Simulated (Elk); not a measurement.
**HoZn (Pm-3m): Kerr rotation and ellipticity**

```
Ho Zn
1.0
     3.54800    0.00000    0.00000
     0.00000    3.54800    0.00000
     0.00000    0.00000    3.54800
Ho Zn
1 1
Direct
  0.00000 0.00000 0.00000
  0.50000 0.50000 0.50000
```

The source of the geometry is a structure as deposited in COD; atoms and cell stay fixed.

Settings: PBE, 8×8×8 k mesh, Fermi–Dirac smearing of 0.05 eV. Elk is version 11.2.3 with local patches, all-electron APW+lo. Site moments are integrated in spheres about the atoms. Seed fields start moments on Ho1↑.

Spin–orbit coupling is on, with moments along z. The ground state is converged again, to looser thresholds, on a 12×12×12 mesh, where the moments are read and the optical conductivity of independent particles is summed with a Lorentzian width of 0.5 eV and a Drude term of the same width. θ + iε = −σxy/(σxx √(1 + 4πiσxx/ω)) for light along z, polarised along x, and the spin magnetisation along +z, which has the majority spins' angular momentum along −z.

Site moments (μB): Ho1 3.37, Zn2 -0.02. Cell moment 3.36 μB. Orbital moments in the spheres (μB, signed like the spin moments): Ho1 +2.466, Zn2 -0.001.

Problem. Where is the Kerr rotation largest under 7 eV, and what does the spectrum look like?

Solution. -0.24° at 1.0 eV.
```csv
ħω (eV),rotation θ (°),ellipticity ε (°),Re σxx (10¹⁵ s⁻¹),ω Im σxy (10³⁰ s⁻²)
0.40,-0.093,+0.087,5.81,+0.044
0.70,-0.181,+0.090,4.83,+0.115
1.00,-0.240,+0.012,4.34,+0.175
1.30,-0.216,-0.066,4.09,+0.177
1.60,-0.176,-0.098,3.96,+0.162
1.90,-0.139,-0.117,3.89,+0.146
2.20,-0.098,-0.133,3.93,+0.128
2.49,-0.025,-0.128,3.91,+0.063
2.79,+0.018,-0.046,3.89,-0.004
3.09,-0.032,-0.002,3.92,+0.036
3.39,-0.029,-0.019,3.82,+0.038
3.69,-0.018,+0.017,3.64,+0.019
3.99,-0.040,+0.042,3.56,+0.044
4.29,-0.066,+0.051,3.42,+0.080
4.59,-0.087,+0.045,3.24,+0.108
4.89,-0.095,+0.044,3.05,+0.117
5.19,-0.124,+0.030,2.86,+0.145
5.49,-0.119,-0.008,2.70,+0.127
5.79,-0.081,-0.026,2.57,+0.080
6.09,-0.034,+0.007,2.46,+0.036
6.39,-0.044,+0.082,2.37,+0.056
6.68,-0.138,+0.101,2.39,+0.148
6.98,-0.167,+0.022,2.44,+0.176
```

Elk makes no search for lower states. An unnamed-code run of the same cell ends with similar spin moments, but no second code checked the orbital moments or the optical spectrum, which moves with the basis, the empty states and the mesh. Without U a semilocal functional puts the f levels too near the Fermi level, which can change moments and the order of magnetic states; site and cell moments are spin moments. With open f shells a run can end in a state that isn't the lowest. Elk adds the coupling by second variation, which makes splittings of heavy p states low. The state reached may lie above the lowest one, so it isn't offered as the ground state. These are results for the start and cell typed. The real compound can order otherwise, in a larger cell, or not at all, since semilocal functionals at zero temperature often overstate magnetism.

The Elk run behind this (2 atoms in its input) took 8.9 min of wall time on 2 threads of Intel Xeon Platinum 8259CL (Skylake/Cascade Lake). Launch command: `OMP_NUM_THREADS=2 elk`. The host was shared with other jobs.
